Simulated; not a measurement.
# Spin-resolved density of states of MnAu₂ (I4/mmm)

The geometry is a structure as deposited in COD (the entry's cell lengths or inner coordinates differ somewhat from later room-temperature determinations), held fixed and not relaxed.

Settings: PBE, 14×14×14 k mesh, Fermi–Dirac smearing of 0.05 eV. LAPW is all-electron LAPW. Site moments are integrated in spheres about the atoms.

The run was typed so:

```yaml
crystal:
  lattice:
    - [-1.6815, 1.6815, 4.296]
    - [1.6815, -1.6815, 4.296]
    - [1.6815, 1.6815, -4.296]
  atoms:
    - { symbol: Mn, position: [0.0, 0.0, 0.0], spin: 3.8 }
    - { symbol: Au, position: [0.35, 0.35, 0.0] }
    - { symbol: Au, position: [0.65, 0.65, 0.0] }
magnetization:
  spin_polarized: true
kpoints:
  mp_grid: { grid: [14, 14, 14] }
scf:
  occupations: { method: fermi_dirac, width: 0.05 }
  lower_state_search: "off"
hamiltonian:
  xc: pbe
  pseudopotentials: { kind: all_electron, lapw: { basis_error: 0.001 } }
output:
  forces: true
  stress: true
  eigenvalues: false
  populations: true
  dos: { projected: true, de: 0.1, e_range: [-8, 5] }
```

Command: `dft run input.yaml --threads 2 --pin off --max-ram 6144MiB --backend cpu --events-out ev --progress --plain --runs-dir out`

**Question.** Give the density of states by spin, smoothed by a Gaussian of 0.15 eV.

**Answer.** 
```csv
E − E_F (eV),majority (states/eV/cell),minority (states/eV/cell)
-7.00,1.33,1.11
-6.75,1.69,1.31
-6.50,2.08,1.79
-6.25,2.27,2.11
-6.00,3.38,2.58
-5.75,3.18,3.44
-5.50,2.56,3.04
-5.25,2.81,2.55
-5.00,2.51,2.65
-4.75,2.53,2.23
-4.50,2.66,2.30
-4.25,2.42,2.44
-4.00,1.94,2.47
-3.75,2.25,2.12
-3.50,2.65,1.96
-3.25,2.77,2.32
-3.00,3.02,2.63
-2.75,2.62,1.92
-2.50,2.37,1.03
-2.25,3.42,0.67
-2.00,3.09,0.63
-1.75,2.88,0.57
-1.50,2.91,0.58
-1.25,1.60,0.64
-1.00,0.64,0.69
-0.75,0.51,0.74
-0.50,0.48,0.68
-0.25,0.47,0.53
0.00,0.45,0.48
0.25,0.44,0.48
0.50,0.44,0.54
0.75,0.45,0.93
1.00,0.43,2.84
1.25,0.41,4.02
1.50,0.40,3.38
1.75,0.40,1.88
2.00,0.39,1.25
2.25,0.39,1.20
2.50,0.38,1.00
2.75,0.33,0.82
3.00,0.30,0.66
3.25,0.33,0.56
3.50,0.35,0.52
3.75,0.35,0.47
4.00,0.34,0.43
4.25,0.40,0.39
4.50,0.58,0.38
```
Site moments (μB): Mn1 3.86, Au2 0.07, Au3 0.07. Cell moment 4.01 μB.

Löwdin populations of d and f shells (filled inner shells left out):

| shell | up | down |
| --- | --- | --- |
| Mn1 3d | 4.82 | 0.84 |
| Au2 5d | 4.90 | 4.79 |
| Au3 5d | 4.90 | 4.79 |

The runs typed with the search for lower states off end where their start leads. Spin–orbit coupling is left out although heavy atoms are present. None of this fixes the real material's magnetic order: only patterns that fit the cell were computed, at zero temperature, with a functional that can overstate moments.

Timing: the run behind this (3 atoms in its input) took 5.6 min (wall time) on 2 threads of Arm Neoverse V1, with a peak memory of 2.8 GiB. The host was shared, so the time is rough. The program was a development build.
